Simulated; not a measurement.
# InSe (R3m): further runs

The runs below take InSe through band structure, with PBEsol, r2SCAN, RPBE.

All numbers are computed with an electronic-structure code; they aren't measurements. Logs are shortened: lines on timing, memory, paths and dates and some standing lists are left out, and cuts for length are marked.

**Experimental background.**

“The Interaction of Hydrogen with the van der Waals Crystal γ-InSe”, 2020, pmc:7321205 reports, for a bulk crystal of InSe at 300 K: band gap 1.25 eV.

How close the calculation comes is told below.

## Step 1: The structure

Symmetry: R3m, No. 160, trigonal system. The conventional cell has a = 4.000 Å, b = 4.000 Å, c = 25.320 Å, α = 90.00°, β = 90.00°, γ = 120.00°. In (site symmetry 3m) is surrounded by 3 Se at 2.63 Å and 1 In at 2.82 Å. Around In (site symmetry 3m) lie 3 Se at 2.64 Å and 1 In at 2.82 Å. Around Se (site symmetry 3m) lie 3 In at 2.63 Å. Se (site symmetry 3m) is surrounded by 3 In at 2.64 Å.

## Step 2: Band structure, PBEsol

input.yaml reads:

```yaml
crystal:
  lattice:
    - [2.0, 1.1547005384, 8.44]
    - [-2.0, 1.1547005384, 8.44]
    - [0.0, -2.3094010768, 8.44]
  atoms:
    - { symbol: In, position: [0.8886, 0.8886, 0.8886] }
    - { symbol: In, position: [0.0, 0.0, 0.0] }
    - { symbol: Se, position: [0.1719, 0.1719, 0.1719] }
    - { symbol: Se, position: [0.3835, 0.3835, 0.3835] }
hamiltonian:
  xc: pbesol
  pseudopotentials: { kind: paw }
kpoints:
  mp_grid: { grid: [8, 8, 8] }
  band_path:
    path:
      - [[0.0, 0.0, 0.0], [0.5, 0.0, 0.0], [0.5, 0.1791451724, -0.1791451724]]
      - [[0.8208548276, 0.5, 0.1791451724], [0.5, 0.5, 0.5], [0.0, 0.0, 0.0], [0.3395725862, 0.0, -0.3395725862]]
      - [[0.6604274138, 0.3395725862, 0.0], [0.5, 0.5, 0.0], [0.6604274138, 0.6604274138, 0.1791451724], [0.5, 0.5, 0.5]]
      - [[0.5, 0.0, 0.0], [0.8208548276, 0.3395725862, 0.3395725862]]
    npoints: 14
scf:
  occupations: { method: fermi_dirac, width: 0.05 }
  n_extra_bands: 10
output:
  forces: true
  stress: true
  eigenvalues: true
  fatbands: false
```

Potentials or basis: built-in PAW.

Launch:

```bash
dft run input.yaml --threads 2 --pin off --max-ram 5632MiB --backend cpu --events-out ev --progress --plain --runs-dir out
```

Standard output:

```text
Warning: RAYON_NUM_THREADS=2 ignored (pool sized by the plan → 2); use --threads N
basis.fft_grid_basis auto: the FFT boxes are laid along the combinations [[1, 0, -1], [0, 1, -1], [0, 0, 1]] of the cell's own vectors, 4.000, 4.000 and 8.750 Å long. The dense box has 27×27×60 points. Along the cell's own vectors, as sized, it would have 60×60×60, 4.94 times as many. Of the 6 symmetry operations that the crystal satisfies within crystal.symmetry.tolerance (time reversal apart; of a slab, those that keep its plane) the dense box along the cell's own vectors carries 6, and the one as laid loses 4 of those. basis.fft_grid_basis: typed keeps the cell's own vectors: state it where this run's energies or levels are differenced outside the engine with another run's, or held beside a run that keeps those vectors.
scf.n_extra_bands = 10 over 29 filled bands (N_el = 58.0): the run solves 39 bands
Engine: dft, x86_64-unknown-linux-gnu
Pseudopotentials: kind: paw
Pseudopotential: In, paw, valence charge 13, recommended cutoff 420 eV (normal), In.paw
Pseudopotential: Se, paw, valence charge 16, recommended cutoff 420 eV (normal), Se.paw
Functional definition: PBEsol
  exchange = pbesol_x
  correlation = pbesol_c
Crystal: 4 atoms, lattice volume = 116.948 Å³
Basis set: ecut = 420 eV, 2309 PW (Γ), FFT grids on a1−a3, a2−a3, a3, exchange–correlation on 54×54×120 points (8 copies of the dense FFT grid, shifted against one another)
Bands: 39, of which v1, the nominal top of the filled ones, is band 29 counted from 1 (28 counted from 0)
Symmetry: 6 space group operations
Space group: R3m (ITA 160), of the structure as read, at distance tolerance 4.9e-5 Å
k-points: 65 of 512 (time reversal used)
Non-local potential: In, projectors of the file, l = 0: 2, l = 1: 2, l = 2: 2, l = 3: 2
Non-local potential: Se, projectors of the file, l = 0: 2, l = 1: 2, l = 2: 3, l = 3: 1
PAW form: soft (Blöchl's): semilocal exchange-correlation on the pseudo side does not see the compensation charge
PAW frozen core: In, regenerated for the run's functional, and the local potential with it (the file was generated under x = pbe(κ = 0.804, μ = 0.2195149727645171), c = pbe(β = 0.06672455060314922))
PAW frozen core: Se, regenerated for the run's functional, and the local potential with it (the file was generated under x = pbe(κ = 0.804, μ = 0.2195149727645171), c = pbe(β = 0.06672455060314922))
PAW one-centre angular grid: In, 590 points (default); XC on 64 Gauss nodes
PAW one-centre angular grid: Se, 590 points (default); XC on 64 Gauss nodes
Initial density: superposition of atomic densities (neutral atoms: chi_scale 0, normalization atom), corrected by the library's trained network
Initial wavefunctions: pseudopotential atomic-orbital guess
Functional: x = pbesol(κ = 0.804, μ = 0.12345679012345678), c = pbesol(β = 0.046)
SCF iter   1: F=—  HF=-21901.166352 eV  |F-HF|=—  |Δ(HF+E_count)|=         —  Δρ=4.10e-3  dr2=4.69e-2  ethr=1.77e-3  ⟨swp⟩=6.4  Hψ=10814  notcnv=0  defer=54
preconditioner: auto → Resta (q_TF=auto, 2.427 Å⁻¹)  ε∞=2.9  [insulator: Δε(μ)=0.330 eV  Ē_g=15.431 eV  σ=0.050 eV  W_gap=0.93  n_scr=30 (ndim 8)  ℏωp=21.2 eV  f_vac=0.086  D(μ)=0.01/eV (n_scr^D=0)  ε∞_Penn≈2.9]
SCF iter   2: F=—  HF=-21901.154119 eV  |F-HF|=—  |Δ(HF+E_count)|=   1.22e-2  Δρ=1.62e-3  dr2=3.57e-3  ethr=8.09e-5  ⟨swp⟩=2.0  Hψ=3485  notcnv=0  defer=264
SCF iter   3: F=—  HF=-21901.153541 eV  |F-HF|=—  |Δ(HF+E_count)|=   5.78e-4  Δρ=7.08e-4  dr2=6.87e-4  ethr=6.16e-6  ⟨swp⟩=2.0  Hψ=3471  notcnv=0  defer=264
SCF iter   4: F=—  HF=-21901.153596 eV  |F-HF|=—  |Δ(HF+E_count)|=   5.51e-5  Δρ=2.10e-4  dr2=5.73e-5  ethr=1.18e-6  ⟨swp⟩=2.1  Hψ=2796  notcnv=0  defer=264
SCF iter   5: F=—  HF=-21901.153631 eV  |F-HF|=—  |Δ(HF+E_count)|=   3.55e-5  Δρ=3.35e-5  dr2=1.63e-6  ethr=9.88e-8  ⟨swp⟩=2.0  Hψ=2856  notcnv=0  defer=264
SCF iter   6: F=—  HF=-21901.153634 eV  |F-HF|=—  |Δ(HF+E_count)|=   2.32e-6  Δρ=1.02e-5  dr2=1.41e-7  ethr=2.81e-9  ⟨swp⟩=2.0  Hψ=4157  notcnv=0  defer=264
SCF iter   7: F=-21901.153634 eV  HF=-21901.153634 eV  |F-HF|=1.79e-8  |Δ(HF+E_count)|=   5.08e-8  Δρ=3.06e-6  dr2=1.28e-8  ethr=1.72e-10  ⟨swp⟩=9.5  Hψ=12368  notcnv=0
SCF 1 converged in 7 iterations: F = -21901.153634 eV  dr2 = 1.28e-8
NSCF: frozen V_eff on 130 k-points
SCF converged after 7 iterations
Free energy (F): -21901.153634 eV
Harris-Foulkes:  -21901.153634 eV  (|F-HF|=1.79e-8)
Internal energy: -21901.153555 eV  (E = F + TS)
E sigma→0 (E₀):  -21901.153594 eV
Entropy (-TS):   -0.000079 eV (-0.020 meV/atom)
Fermi energy:    7.328934 eV
--- Per-component energies (eV) ---
  E_band       = -921.054224
  E_kinetic    = 723.303799
  E_local      = -7924.134856  (includes V_loc(G=0)·N_el)
  E_nonlocal   = -448.438367
  E_hartree    = 3646.909733
  E_xc         = -632.959938
  E_vxc        = -395.076602  (∫ρ·V_xc dr)
  E_paw        = -11904.117651  (= ΣΔE_a)
  E_vpaw       = -170.526069  (= ΣTr[D̂ρ^β])
  E_aug_tail   = -0.001163  (compensation charges beyond the density's cutoff)
  E_ewald      = -5364.203816
  E_core_change = 2.488706  (= ΣΔE_core)
  E_smearing   = -0.000079  (= −TS)
  E_closure    = -0.000000  (closes the sum)
  Σ components = -21901.153634   (vs F -21901.153634, Δ=0.00e0)
--- Forces (eV/Å), atoms counted from 1 ---
  atom   1  In     0.00000000    -0.00000000     0.30011794
  atom   2  In     0.00000000     0.00000000    -0.28206554
  atom   3  Se     0.00000000     0.00000000    -0.08721390
  atom   4  Se     0.00000000    -0.00000000     0.06915065
  max |Σ_I F_I| component: 1.09e-5 eV/Å
--- Stress (GPa, compression-positive) ---
        0.494548       0.000000       0.000000
        0.000000       0.494548       0.000000
        0.000000       0.000000      -0.487912
  P = ⅓ Tr σ = 0.1671 GPa (1.671 kbar)
--- Band table (eV; the first three rows and the last of 65) ---
  k-point 0: bands = ["-40.3864", "-40.3864", "-40.3785", "-40.3785", "-40.3575", "-40.3575", "-40.3512", "-40.3512", "-40.3467", "-40.3409", "-7.5767", "-7.4034", "-7.4034", "-7.3297", "-7.3297", "-7.3055", "-7.3055", "-7.1454", "-7.1389", "-7.1389", "-6.4354", "-6.0262", "0.8136", "3.6734", "5.5999", "5.8409", "5.8409", "5.9346", "5.9346", "8.7818", "9.1466", "11.5098", "11.5098", "12.2551", "12.5860", "12.5860", "14.5626", "15.6572", "16.2443"]
  k-point 1: bands = ["-40.3864", "-40.3864", "-40.3785", "-40.3785", "-40.3576", "-40.3575", "-40.3512", "-40.3512", "-40.3467", "-40.3409", "-7.5843", "-7.4620", "-7.4034", "-7.3997", "-7.3183", "-7.3098", "-7.2984", "-7.1757", "-7.1402", "-7.0807", "-6.2533", "-5.8768", "0.9271", "3.4000", "4.8252", "5.4468", "5.6414", "5.7675", "6.0215", "9.1363", "9.8424", "10.7908", "11.6647", "11.9065", "12.6062", "12.9383", "14.1952", "15.5290", "16.0867"]
  k-point 2: bands = ["-40.3864", "-40.3863", "-40.3785", "-40.3783", "-40.3576", "-40.3575", "-40.3512", "-40.3512", "-40.3466", "-40.3408", "-7.6476", "-7.5299", "-7.5093", "-7.3951", "-7.3203", "-7.2909", "-7.2767", "-7.1913", "-7.1429", "-7.0278", "-5.8277", "-5.5151", "1.1256", "2.6233", "3.6334", "5.0917", "5.2449", "5.3832", "6.1321", "9.1010", "9.2925", "11.1116", "11.3206", "11.8838", "13.4993", "13.5085", "13.7828", "14.9423", "15.5222"]
  k-point 64: bands = ["-40.3864", "-40.3864", "-40.3785", "-40.3785", "-40.3575", "-40.3575", "-40.3512", "-40.3512", "-40.3467", "-40.3409", "-7.5762", "-7.4036", "-7.4036", "-7.3295", "-7.3295", "-7.3056", "-7.3056", "-7.1568", "-7.1387", "-7.1387", "-6.2842", "-6.1826", "1.1647", "2.7760", "5.7722", "5.7722", "6.0098", "6.0098", "7.1449", "7.4872", "9.2116", "11.4255", "11.4255", "12.7129", "12.7129", "12.7482", "15.0339", "15.7388", "15.9005"]
```

Run time: 46 s. Hardware: 2 threads of Intel Xeon at 2.50GHz (Skylake/Cascade Lake), shared host; peak memory 0.58 GiB.

What came out:

```
Free energy             : -21901.1536 eV
Pressure                : 0.2 GPa
Largest force           : 0.300 eV/Å
Band gap on the k mesh  : 0.34 eV, direct
Band gap along the path : 0.34 eV, direct
```

Forces on the atoms (eV/Å):
```
In   0.000  0.000  0.300
In   0.000  0.000 -0.282
Se   0.000  0.000 -0.087
Se   0.000  0.000  0.069
```

Levels at the corners of the path, in eV from the valence-band top:
| point | band 25 | band 26 | band 27 | band 28 | band 29 | band 30 | band 31 | band 32 | band 33 | band 34 |
| --- | --- | --- | --- | --- | --- | --- | --- | --- | --- | --- |
| Γ | -1.54 | -1.30 | -1.30 | -1.21 | -1.21 | 1.64 | 2.00 | 4.36 | 4.36 | 5.11 |
| L | -3.49 | -2.40 | -2.35 | -2.25 | -1.68 | 1.14 | 1.91 | 3.56 | 3.91 | 4.78 |
| B1 | -4.03 | -3.70 | -2.55 | -2.25 | -1.76 | 1.67 | 2.40 | 3.32 | 4.34 | 5.67 |
| B | -4.03 | -3.70 | -2.55 | -2.25 | -1.76 | 1.67 | 2.40 | 3.32 | 4.34 | 5.67 |
| Z | -1.37 | -1.37 | -1.14 | -1.14 | 0.00 | 0.34 | 2.07 | 4.28 | 4.28 | 5.57 |
| Γ | -1.54 | -1.30 | -1.30 | -1.21 | -1.21 | 1.64 | 2.00 | 4.36 | 4.36 | 5.11 |
| X | -4.04 | -3.72 | -2.58 | -2.23 | -1.73 | 1.72 | 2.31 | 3.36 | 4.31 | 5.69 |
| Q | -4.04 | -3.72 | -2.58 | -2.23 | -1.73 | 1.72 | 2.31 | 3.36 | 4.31 | 5.69 |
| F | -3.25 | -2.67 | -2.51 | -2.06 | -1.52 | 1.12 | 1.92 | 3.21 | 3.53 | 4.37 |
| P1 | -3.29 | -2.60 | -2.48 | -2.09 | -1.65 | 1.34 | 1.74 | 3.28 | 3.70 | 4.45 |
| Z | -1.37 | -1.37 | -1.14 | -1.14 | 0.00 | 0.34 | 2.07 | 4.28 | 4.28 | 5.57 |
| L | -3.49 | -2.40 | -2.35 | -2.25 | -1.68 | 1.14 | 1.91 | 3.56 | 3.91 | 4.78 |
| P | -3.29 | -2.60 | -2.48 | -2.09 | -1.65 | 1.34 | 1.74 | 3.28 | 3.70 | 4.45 |

Caveat: spin-orbit coupling is left out, which moves the levels of the heavy elements; the PAW data sets come from PBE, with cores solved anew for the run's functional, which leaves a small shift of forces and pressure.

(Part 1 of 2 ends here.)
